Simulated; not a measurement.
The system is ZrSiS.

```
CELL_PARAMETERS angstrom
3.54400 0.00000 0.00000
0.00000 3.54400 0.00000
0.00000 0.00000 8.05500
ATOMIC_POSITIONS crystal
Zr 0.50000 0.00000 0.72750
Zr 0.00000 0.50000 0.27250
S 0.50000 0.00000 0.37800
S 0.00000 0.50000 0.62200
Si 0.50000 0.50000 0.00000
Si 0.00000 0.00000 0.00000
```

| Item | Value |
| --- | --- |
| Program | unnamed code |
| Task | relaxation of cell and atoms |
| Functional | PBEsol |
| Potentials or basis | built-in PAW |
| Cutoff | 420 eV (not typed: the program's choice for these potentials) |
| k mesh | 8 × 8 × 4 |
| Occupations | fermi-dirac, width 0.05 eV |
| Spin | no spin polarisation |

At the start: volume 16.86 Å³/atom.

Task: How do energy, volume and symmetry change on relaxing?

Result: It ends after 6 steps and the volume is 16.58 Å³/atom (-1.7 %); space group P4/nmm (No. 129, to 0.05 Å).

The path:
| step | energy change (eV) | largest force (eV/Å) | volume (Å³) |
| --- | --- | --- | --- |
| 1 | 0.0000 | 0.2510 | 101.17 |
| 2 | -0.0187 | 0.0376 | 99.66 |
| 3 | -0.0190 | 0.0123 | 99.57 |
| 4 | -0.0191 | 0.0215 | 99.41 |
| 5 | -0.0192 | 0.0020 | 99.45 |
| 6 | -0.0189 | 0.0020 | 99.45 |

Final structure:
```xyz
6
Lattice="3.5172 0.0000 0.0000 0.0000 3.5172 0.0000 0.0000 0.0000 8.0391" Properties=species:S:1:pos:R:3 pbc="T T T"
Zr    1.7586    0.0000    5.8637
Zr    0.0000    1.7586    2.1754
S     1.7586    0.0000    3.0510
S     0.0000    1.7586    4.9881
Si    1.7586    1.7586    0.0000
Si    0.0000    0.0000    0.0000
```

Caveat: the plane-wave basis is chosen anew once the cell has moved, so the energies of steps on either side of that aren't comparable; the PAW data sets come from PBE, with cores solved anew for the run's functional, which leaves a small shift of forces and pressure.

Time and hardware: the PBEsol cell relaxation behind this (6 atoms in its input) took 12 s of wall time on 2 threads of Intel Xeon 6975P-C (Granite Rapids), with a peak memory of 0.52 GiB. Command: `dft run input.yaml --threads 2 --pin off --max-ram 5632MiB --backend cpu --events-out ev --progress --plain --runs-dir out`. The host was shared, so the time is rough. The program was a development build.
